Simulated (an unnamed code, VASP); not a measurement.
# One calculation of TePt, two programs

INCAR

```
PREC = Accurate
ENCUT = 520
EDIFF = 1E-7
ISMEAR = -1
SIGMA = 0.05
LREAL = False
LASPH = True
NELM = 60
ALGO = Normal
ISIF = 2
LWAVE = False
LCHARG = False
GGA = PE
NBANDS = 24
```

Contents of KPOINTS:

```
Automatic mesh
0
Gamma
  8 8 8
```

Contents of POSCAR:

```
TePt
1.0
    1.9682666240      1.1363792652      6.6163272091
   -1.9682666240      1.1363792652      6.6163272091
    0.0000000000     -2.2727585304      6.6163272091
Pt Te
2 2
Direct
    0.1296666667      0.1296666667      0.1296666667
    0.8703333333      0.8703333333      0.8703333333
    0.4020000000      0.4020000000      0.4020000000
    0.5980000000      0.5980000000      0.5980000000
```

The input input.yaml:

```yaml
crystal:
  lattice:
    - [1.968266624, 1.1363792652, 6.6163272091]
    - [-1.968266624, 1.1363792652, 6.6163272091]
    - [0.0, -2.2727585304, 6.6163272091]
  atoms:
    - { symbol: Pt, position: [0.1296666667, 0.1296666667, 0.1296666667] }
    - { symbol: Pt, position: [0.8703333333, 0.8703333333, 0.8703333333] }
    - { symbol: Te, position: [0.402, 0.402, 0.402] }
    - { symbol: Te, position: [0.598, 0.598, 0.598] }
hamiltonian:
  xc: pbe
  pseudopotentials: { kind: paw }
kpoints:
  mp_grid: { grid: [8, 8, 8] }
scf:
  occupations: { method: fermi_dirac, width: 0.05 }
output:
  forces: true
  stress: true
  eigenvalues: true
```

Change from the starting cell: volume scaled by 0.98.

Alike in both runs: task single point; functional PBE; k mesh 8 × 8 × 8; occupations fermi-dirac, width 0.05 eV; no spin polarisation.

|  | VASP | unnamed code |
| --- | --- | --- |
| version | VASP 6.6.1 | unnamed code |
| potentials or method | VASP PAW PBE potentials, release 64 (Pt, Te) | unnamed-code PAW |
| plane-wave cutoff (eV) | 520 | 420 |
| valence electrons in the cell | 32 | 68 |

VASP gave:

- gap on the k mesh at the Fermi level (eV): none
- pressure (GPa): 7.6
- largest component of the traceless stress (GPa): 1.31
- rms of the force components (eV/Å): 0.258

Problem. What did the unnamed code give for the same quantities?

Solution. gap on the k mesh at the Fermi level (eV): none; pressure (GPa): 8.0; largest component of the traceless stress (GPa): 1.37; rms of the force components (eV/Å): 0.269.

Atom by atom the forces differ by 0.011 eV/Å (rms over components). A gap of «none» marks a metal or a gap that the smearing closes. The two sets of potentials don't hold the same shells in valence.

The runs have no spin-orbit coupling, so splittings on Pt, Te are missing.

How long it took:

|  | VASP | unnamed code |
| --- | --- | --- |
| wall time | not given | 14 s |
| run on | 1 core | 1 thread |
| processor | Intel Xeon 6975P-C (Granite Rapids) | Intel Xeon at 2.3 GHz |
| launch command | `mpirun -np 1 vasp_std > vasp.out` | `dft run input.yaml --threads 1 --pin off --max-ram 3584MiB --backend cpu --events-out ev --progress --plain --runs-dir out` |

Each run was timed once on a shared host, so it is rough. A run may also have computed things that aren't shown. The unnamed code was a development build.
